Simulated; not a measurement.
Field gradients of ZrO2 from run to run

Cell of run 1: a measured structure from the Crystallography Open Database (COD).

```cif
data_ZrO2
_symmetry_space_group_name_H-M 'P2_1/c'
_symmetry_Int_Tables_number 14
_cell_length_a 5.1420
_cell_length_b 5.2087
_cell_length_c 5.3099
_cell_angle_alpha 90.000
_cell_angle_beta 99.173
_cell_angle_gamma 90.000
loop_
_atom_site_label
_atom_site_type_symbol
_atom_site_symmetry_multiplicity
_atom_site_Wyckoff_symbol
_atom_site_fract_x
_atom_site_fract_y
_atom_site_fract_z
Zr Zr 4 e 0.2751 0.0386 0.2090
O5 O 4 e 0.0734 0.3354 0.3421
O9 O 4 e 0.4506 0.7581 0.4795
```

One atom of each set is listed.

Relaxed positions (PBE, cell held):

Zr (0.2768, 0.0423, 0.2098)
O5 (0.0719, 0.3389, 0.3392)
O9 (0.4479, 0.7581, 0.4795)

All runs are DFT with the program (plane waves and PAW, scalar-relativistic unless spin–orbit coupling is named, Γ-centred meshes, Fermi–Dirac smearing where given) in this cell.

Run 1: PBE, gradients read without the response of the cores, atoms as given; 420 eV, 5×5×5 k-points, smearing 0.02 eV.
Run 2: PBE, gradients read without the response of the cores, atoms relaxed; 420 eV, 5×5×5 k-points, smearing 0.02 eV.
Run 3: r2SCAN, gradients read without the response of the cores, at the relaxed atoms; 500 eV, 5×5×5 k-points, smearing 0.02 eV.

**Question.** What does each run give, and what moves the gradients most?

**Answer.** 

```
run  Zr V_zz (η)  O5 V_zz (η)  O9 V_zz (η)
  1  5.59 (0.26)  1.21 (0.47)  1.11 (0.59)
  2  5.58 (0.13)  1.11 (0.84)  1.13 (0.82)
  3  5.61 (0.13)  1.08 (0.91)  1.17 (0.85)
```

V_zz in 10²¹ V/m². Against run 1, the gradient tensors on these sites move by at most 0.62 in run 2 (Zr), 0.61 in run 3 (Zr). Taken one at a time, the positions of the atoms (as given or relaxed) move the tensors on these sites by up to 0.62 (largest principal value of the change, on Zr), the functional (r2SCAN with its higher cutoff) by 0.09 (O9).

Without spin–orbit coupling (the program notes it for Zr) the gradients can shift by some per cent, and by up to a factor of two, as the program warns. In run 1 the atoms aren't at the calculated equilibrium (largest force 0.28 eV/Å). The cell isn't the equilibrium one in run 1 (calculated pressure 6 GPa), and the entry's cell may itself be off.

Time and hardware: 3 timed runs behind this (inputs of 12 atoms) took 23 to 57 s of wall time each, on one thread of Intel Xeon Platinum 8259CL (Skylake/Cascade Lake). Launch command: `dft run input.yaml --threads 1 --pin off --max-ram 3072MiB --backend cpu --events-out ev --progress --plain --runs-dir out`. The hosts were shared, so the times are rough. The program was a development build.
